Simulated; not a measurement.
Runs of the program on TiRh3. Symmetry: Pm-3m, No. 221, cubic system. The conventional cell has a = 3.822 Å, b = 3.822 Å, c = 3.822 Å, α = 90.00°, β = 90.00°, γ = 90.00°. Rh (site symmetry 4/mmm) has 8 Rh at 2.70 Å and 4 Ti at 2.70 Å as nearest neighbours. Ti (site symmetry m-3m) is surrounded by 12 Rh at 2.70 Å.

```csv
level,cutoff (eV),gap on the mesh (eV),pressure (GPa),relaxed volume (Å³/atom)
revPBE,420,none,0.0,(a)
RPBE,420,none,0.0,(b)
r2SCAN,500,none,0.0,13.95
BLYP,420,none,0.0,14.93
LDA,420,none,0.0,13.41
```

Alike in all rows: task relaxation of cell and atoms; potentials or basis built-in PAW; no spin polarisation; cell relaxed; k mesh 7 × 7 × 7; smearing fermi-dirac 0.05 eV.

Task: Estimate the missing entries.

Result: (a) 14.45; (b) 14.53.

Caveats: the plane-wave basis is chosen anew once the cell has moved, so the energies of steps on either side of that aren't comparable; the PAW data sets come from PBE, with cores solved anew for the run's functional, which leaves a small shift of forces and pressure.

A k mesh can miss the band edges, and the runs leave out spin-orbit coupling on Rh.

A gap of «none» marks a metal or a gap under the smearing width.

Runs at the PBE level aren't shown here.

Wall times with 4 atoms in the input: revPBE cell relaxation, 7.1 s; BLYP cell relaxation, 7.6 s; RPBE cell relaxation, 8 s; LDA cell relaxation, 8.2 s; r2SCAN cell relaxation, 15 s. They ran on 2 threads of Arm Neoverse V1. This isn't a like-for-like benchmark. The hosts were shared, so the times are rough. The program was a development build.
